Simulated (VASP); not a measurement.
# BeSe (F-43m) in VASP: settings compared

Aim: see how the results for BeSe move with the level of theory and the settings. Levels: HSE06, PBE. Tasks: equation of state, G0W0 quasiparticle levels.

Program: VASP 6.6.1. These are calculated values, not measurements. Logs are shortened: lines on timing, memory, paths and dates and some standing lists are left out, and cuts for length are marked.

### Step 1. Starting point

Symmetry: F-43m, No. 216, cubic system. The conventional cell has a = 5.145 Å, b = 5.145 Å, c = 5.145 Å, α = 90.00°, β = 90.00°, γ = 90.00°. Se (site symmetry -43m) is surrounded by 4 Be at 2.23 Å. Be (site symmetry -43m) has 4 Se at 2.23 Å as nearest neighbours.

### Step 2. Equation of state, HSE06, 16.34 Å³/atom (a relaxed cell with its volume scaled by 0.96)

Contents of POSCAR:

```
BeSe                                    
1.0
    0.0000000000      2.5377137729      2.5377137729
    2.5377137729      0.0000000000      2.5377137729
    2.5377137729      2.5377137729     -0.0000000000
  Se              Be            
     1     1
Direct
     0.7500000000000000    0.7500000000000000    0.7500000000000000
     0.0000000000000000    0.0000000000000000    0.0000000000000000
```

Contents of INCAR.step1:

```
SYSTEM = BeSe
PREC = Accurate
ENCUT = 520
EDIFF = 1E-5
ISMEAR = 0
SIGMA = 0.02
LREAL = .FALSE.
LASPH = .TRUE.
NELM = 80
ALGO = Normal
ISIF = 2
LWAVE = .TRUE.
LCHARG = .FALSE.
GGA = PE
KPAR = 4
```

Contents of INCAR.step2:

```
SYSTEM = BeSe
PREC = Accurate
ENCUT = 520
EDIFF = 1E-6
ISMEAR = 0
SIGMA = 0.02
LREAL = .FALSE.
LASPH = .TRUE.
NELM = 80
ALGO = Normal
ISIF = 2
LWAVE = .FALSE.
LCHARG = .FALSE.
GGA = PE
LHFCALC = .TRUE.
HFSCREEN = 0.2
PRECFOCK = Fast
ISTART = 1
KPAR = 4
```

Contents of KPOINTS:

```
regular mesh
0
G
  6 6 6
  0 0 0
```

Potentials or basis: VASP PAW PBE potentials, release 64 (Se, Be).

On the command line:

```
cat potpaw_PBE.64/Se/POTCAR potpaw_PBE.64/Be/POTCAR > POTCAR
cp INCAR.step1 INCAR
mpirun -np 4 vasp_std > vasp.out
cp INCAR.step2 INCAR
mpirun -np 4 vasp_std > vasp.out
```

OUTCAR:

```text
SYSTEM = BeSe
   PREC = Accurate
   ENCUT = 520
   EDIFF = 1E-6
   ISMEAR = 0
   LREAL = .FALSE.
   LASPH = .TRUE.
   NELM = 80
   ISIF = 2
   GGA = PE
   LHFCALC = .TRUE.
   HFSCREEN = 0.2
   PRECFOCK = Fast
   ISTART = 1

 ion  position               nearest neighbor table
   1  0.750  0.750  0.750-   2 2.20   2 2.20   2 2.20   2 2.20
   2  0.000  0.000  0.000-   1 2.20   1 2.20   1 2.20   1 2.20

  LATTYP: Found a face centered cubic cell.
 ALAT       =     5.0754275458

  Lattice vectors:

 A1 = (   0.0000000000,   2.5377137729,   2.5377137729)
 A2 = (   2.5377137729,   0.0000000000,   2.5377137729)
 A3 = (   2.5377137729,   2.5377137729,   0.0000000000)

Analysis of symmetry for initial positions (statically):
=====================================================================
 Subroutine PRICEL returns:
 Original cell was already a primitive cell.

 Routine SETGRP: Setting up the symmetry group for a
 face centered cubic supercell.

 Subroutine GETGRP returns: Found 24 space group operations
 (whereof 24 operations were pure point group operations)
 out of a pool of 48 trial point group operations.

The static configuration has the point symmetry T_d .

Analysis of symmetry for dynamics (positions and initial velocities):
=====================================================================
 Subroutine PRICEL returns:
 Original cell was already a primitive cell.

 Routine SETGRP: Setting up the symmetry group for a
 face centered cubic supercell.

 Subroutine GETGRP returns: Found 24 space group operations
 (whereof 24 operations were pure point group operations)
 out of a pool of 48 trial point group operations.

The dynamic configuration has the point symmetry T_d .

 Subroutine INISYM returns: Found 24 space group operations
 (whereof 24 operations are pure point group operations),
 and found     1 'primitive' translations

----------------------------------------------------------------------------------------

                                     Primitive cell

  volume of cell :      32.6857

  direct lattice vectors                    reciprocal lattice vectors
     0.000000000  2.537713773  2.537713773    -0.197027736  0.197027736  0.197027736
     2.537713773  0.000000000  2.537713773     0.197027736 -0.197027736  0.197027736
     2.537713773  2.537713773  0.000000000     0.197027736  0.197027736 -0.197027736

  length of vectors
     3.588869235  3.588869235  3.588869235     0.341262050  0.341262050  0.341262050

  position of ions in fractional coordinates (direct lattice)
[... 84 lines left out ...]
   EFERMI =   0.00;   METHOD = LEGACY
   ISMEAR =     0;   SIGMA  =   0.02  broadening in eV -4-tet -1-fermi 0-gaus
   EFERMI_NEDOS =   21; number of points for ismear=-14 and -15
   IALGO  =     38    algorithm
   IMIX   =      1    mixing-type and parameters
     AMIX     =   0.40;   BMIX     =  1.00
     AMIX_MAG =   1.60;   BMIX_MAG =  1.00
  volume/ion in A,a.u.               =      16.34       110.29
  Fermi-wavevector in a.u.,A,eV,Ry     =   1.024045  1.935164 14.267984  1.048667
  Thomas-Fermi vector in A             =   2.157811
   LORBIT       =      0    0 simple, 1 ext, 2 COOP (PROOUT), +10 PAW based schemes
   GGA     = PE    functional components
   LHFCALC =     T    Hartree Fock is set to
   PRECFOCK=fast      Normal, Fast or Accurate (Low or Medium for compatibility)
   ENCUT4O =  -1.0   cutoff for four orbital integrals eV
   NKREDX  =     1    reduce k-point grid by
   NKREDY  =     1    reduce k-point grid by
   NKREDZ  =     1    reduce k-point grid by
   AEXX    =    0.2500 exact exchange contribution
   HFSCREEN=    0.2000 screening length (either q_TF or 0.3 A-1)
   HFSCREENC=   0.2000 screening length for correlation (either q_TF or 0.3 A-1)
   ENCUTFOCK=  -1.0 apply spherical cutoff to Coloumb kernel
   IVDW    =     0    specifies the selected vdW correction
   LEPSILON=     F    determine dielectric tensor
   LRPA    =     F    only Hartree local field effects (RPA)
 non-spin polarized calculation
 Gauss-broadening in eV      SIGMA  =   0.02
  energy-cutoff  :      520.00
  volume of cell :       32.69
 maximum number of plane-waves:       899
  NGX = 16; NGY = 16; NGZ = 16

 number of electron       8.0000001 magnetization

 Free energy of the ion-electron system (eV)
  ---------------------------------------------------
  ext. energy  EPLUGINS =         0.00000000
  ---------------------------------------------------
  free energy    TOTEN  =       -10.12851724 eV

  energy without entropy =      -10.12851724  energy(sigma->0) =      -10.12851724

 E-fermi :   3.2615     XC(G=0):  -7.9692

 val. band max:        3.1432098448   @ k =   0.0000   0.0000   0.0000
 cond. band min:       6.5423639416   @ k =   0.5000   0.5000   0.0000
 fundamental gap:      3.3991540968
 Fermi energy:         3.2615129152

 k-point     1 :       0.0000    0.0000    0.0000
  band No.  band energies     occupation
      1     -12.2555      2.00000
      2       3.1432      2.00000
      3       3.1432      2.00000
      4       3.1432      2.00000
      5       8.9414      0.00000
      6       9.2350      0.00000
      7       9.2350      0.00000
      8       9.2350      0.00000
[... 155 lines left out ...]
 k-point    16 :      -0.3333    0.5000    0.1667
  band No.  band energies     occupation
      1     -10.0324      2.00000
      2      -2.2285      2.00000
      3      -0.7720      2.00000
      4      -0.4505      2.00000
      5       8.7168      0.00000
      6      10.1604      0.00000
      7      13.6047      0.00000
      8      14.3659      0.00000

------------------------ aborting loop because EDIFF is reached ----------------------------------------

  FORCE on cell =-STRESS in cart. coord.  units (eV):
  Direction    XX          YY          ZZ          XY          YZ          ZX
  --------------------------------------------------------------------------------------
  -------------------------------------------------------------------------------------
  Total        0.7298624      0.7298624      0.7298624      0.0000000     -0.0000000      0.0000000
  in kB       35.7761564     35.7761564     35.7761564      0.0000000     -0.0000000      0.0000000
  external PRESSURE =      35.7761564 kB  Pullay stress =       0.0000000 kB

 VOLUME and BASIS-vectors are now :
 -----------------------------------------------------------------------------
  energy-cutoff  :      520.00
  volume of cell :       32.69
      direct lattice vectors                 reciprocal lattice vectors
     0.000000000  2.537713773  2.537713773    -0.197027736  0.197027736  0.197027736
     2.537713773  0.000000000  2.537713773     0.197027736 -0.197027736  0.197027736
     2.537713773  2.537713773  0.000000000     0.197027736  0.197027736 -0.197027736

 POSITION                                       TOTAL-FORCE (eV/Angst)
 -----------------------------------------------------------------------------------
      3.80657      3.80657      3.80657        -0.000000     -0.000000     -0.000000
      0.00000      0.00000      0.00000         0.000000      0.000000      0.000000
 -----------------------------------------------------------------------------------
    total drift:                               -0.000000     -0.000000     -0.000000

  FREE ENERGIE OF THE ION-ELECTRON SYSTEM (eV)
  ---------------------------------------------------
  free  energy   TOTEN  =       -10.1285172397 eV

  energy  without entropy=      -10.1285172397  energy(sigma->0) =      -10.12851724
```

OUTCAR.step1:

```text
SYSTEM = BeSe
   PREC = Accurate
   ENCUT = 520
   EDIFF = 1E-5
   ISMEAR = 0
   LREAL = .FALSE.
   LASPH = .TRUE.
[... 387 lines left out ...]
      3.80657      3.80657      3.80657        -0.000000      0.000000      0.000000
      0.00000      0.00000      0.00000         0.000000     -0.000000     -0.000000
 -----------------------------------------------------------------------------------
    total drift:                               -0.000000     -0.000000     -0.000000

  FREE ENERGIE OF THE ION-ELECTRON SYSTEM (eV)
  ---------------------------------------------------
  free  energy   TOTEN  =        -8.8219328250 eV

  energy  without entropy=       -8.8219328250  energy(sigma->0) =       -8.82193283
```

Wall time 61 s (4 MPI ranks of Intel Xeon Platinum 8259CL at 2.50GHz (Skylake/Cascade Lake), shared host); peak memory 0.24 GiB.

Results:

```
Free energy            : -10.1285 eV
Pressure               : 3.6 GPa
Band gap on the k mesh : 3.40 eV, indirect (least direct gap 5.80 eV)
```

Caveat: the PAW data sets were made with another functional, which shifts forces and pressure a little.

### Step 3. Equation of state, HSE06, 16.68 Å³/atom (a relaxed cell with its volume scaled by 0.98)

Contents of POSCAR:

```
BeSe                                    
1.0
    0.0000000000      2.5552158002      2.5552158002
    2.5552158002      0.0000000000      2.5552158002
    2.5552158002      2.5552158002     -0.0000000000
  Se              Be            
     1     1
Direct
     0.7500000000000000    0.7500000000000000    0.7500000000000000
     0.0000000000000000    0.0000000000000000    0.0000000000000000
```

INCAR.step1 is that of step 2.

INCAR.step2 is that of step 2.

KPOINTS is that of step 2.

Potentials or basis: VASP PAW PBE potentials, release 64 (Se, Be).

On the command line:

```
cat potpaw_PBE.64/Se/POTCAR potpaw_PBE.64/Be/POTCAR > POTCAR
cp INCAR.step1 INCAR
mpirun -np 4 vasp_std > vasp.out
cp INCAR.step2 INCAR
mpirun -np 4 vasp_std > vasp.out
```

Wall time 58 s (4 MPI ranks of Intel Xeon Platinum 8259CL at 2.50GHz (Skylake/Cascade Lake), shared host); peak memory 0.24 GiB.

Results (log left out):

```yaml
Free_energy: -10.1397 eV
Pressure: 1.7 GPa
Band_gap_on_the_k_mesh: 3.45 eV, indirect (least direct gap 5.63 eV)
```

Caveat: the PAW data sets were made with another functional, which shifts forces and pressure a little.

### Step 4. Equation of state, HSE06, 17.02 Å³/atom

Contents of POSCAR:

```
BeSe                                    
1.0
    0.0000000000      2.5724812956      2.5724812956
    2.5724812956      0.0000000000      2.5724812956
    2.5724812956      2.5724812956     -0.0000000000
  Se              Be            
     1     1
Direct
     0.7500000000000000    0.7500000000000000    0.7500000000000000
     0.0000000000000000    0.0000000000000000    0.0000000000000000
```

INCAR.step1 is that of step 3.

INCAR.step2 is that of step 3.

KPOINTS is that of step 3.

On the command line:

```
cat potpaw_PBE.64/Se/POTCAR potpaw_PBE.64/Be/POTCAR > POTCAR
cp INCAR.step1 INCAR
mpirun -np 4 vasp_std > vasp.out
cp INCAR.step2 INCAR
mpirun -np 4 vasp_std > vasp.out
```

It took 57 s on 4 MPI ranks of Intel Xeon Platinum 8259CL at 2.50GHz (Skylake/Cascade Lake), shared host; peak memory 0.24 GiB.

The run converged. Its results:

```yaml
Free_energy: -10.1432 eV
Pressure: 0.0 GPa
Band_gap_on_the_k_mesh: 3.49 eV, indirect (least direct gap 5.47 eV)
```

Caveat: the PAW data sets were made with another functional, which shifts forces and pressure a little.

### Step 5. Equation of state, HSE06, 17.36 Å³/atom (a relaxed cell with its volume scaled by 1.02)

Contents of POSCAR:

```
BeSe                                    
1.0
    0.0000000000      2.5895180921      2.5895180921
    2.5895180921      0.0000000000      2.5895180921
    2.5895180921      2.5895180921     -0.0000000000
  Se              Be            
     1     1
Direct
     0.7500000000000000    0.7500000000000000    0.7500000000000000
     0.0000000000000000    0.0000000000000000    0.0000000000000000
```

INCAR.step1 is that of step 4.

INCAR.step2 is that of step 4.

KPOINTS is that of step 4.

On the command line:

```
cat potpaw_PBE.64/Se/POTCAR potpaw_PBE.64/Be/POTCAR > POTCAR
cp INCAR.step1 INCAR
mpirun -np 4 vasp_std > vasp.out
cp INCAR.step2 INCAR
mpirun -np 4 vasp_std > vasp.out
```

It took 56 s on 4 MPI ranks of Intel Xeon Platinum 8259CL at 2.50GHz (Skylake/Cascade Lake), shared host; peak memory 0.24 GiB.

Results (log left out):

| Property | Result |
| --- | --- |
| Free energy | -10.1399 eV |
| Pressure | -1.6 GPa |
| Band gap on the k mesh | 3.54 eV, indirect (least direct gap 5.32 eV) |

Caveat: the PAW data sets were made with another functional, which shifts forces and pressure a little.

### Step 6. Equation of state, HSE06, 17.70 Å³/atom (a relaxed cell with its volume scaled by 1.04)

Contents of POSCAR:

```
BeSe                                    
1.0
    0.0000000000      2.6063336158      2.6063336158
    2.6063336158      0.0000000000      2.6063336158
    2.6063336158      2.6063336158     -0.0000000000
  Se              Be            
     1     1
Direct
     0.7500000000000000    0.7500000000000000    0.7500000000000000
     0.0000000000000000    0.0000000000000000    0.0000000000000000
```

INCAR.step1 is that of step 5.

INCAR.step2 is that of step 5.

KPOINTS is that of step 5.

Potentials or basis: VASP PAW PBE potentials, release 64 (Se, Be).

On the command line:

```
cat potpaw_PBE.64/Se/POTCAR potpaw_PBE.64/Be/POTCAR > POTCAR
cp INCAR.step1 INCAR
mpirun -np 4 vasp_std > vasp.out
cp INCAR.step2 INCAR
mpirun -np 4 vasp_std > vasp.out
```

Wall time 52 s (4 MPI ranks of Intel Xeon Platinum 8259CL at 2.50GHz (Skylake/Cascade Lake), shared host); peak memory 0.24 GiB.

The run converged. Its results:

* Free energy: -10.1303 eV
* Pressure: -3.0 GPa
* Band gap on the k mesh: 3.58 eV, indirect (least direct gap 5.17 eV)

Caveat: the PAW data sets were made with another functional, which shifts forces and pressure a little.

### Step 7. Equation of state, HSE06

No new run: the results of the series are fitted here.

Results:

- Equilibrium volume: 17.02 Å³/atom
- Bulk modulus: 81 GPa
- Pressure derivative of the bulk modulus: 3.8 (rough: it moves with the points fitted)

Energy against volume, from the lowest point:
| volume (Å³/atom) | energy (meV/atom) |
| --- | --- |
| 16.343 | 7.37 |
| 16.683 | 1.78 |
| 17.024 | 0.00 |
| 17.364 | 1.68 |
| 17.705 | 6.49 |

Caveat: the PAW data sets were made with another functional, which shifts forces and pressure a little.

(Continued in part 2 of 2.)
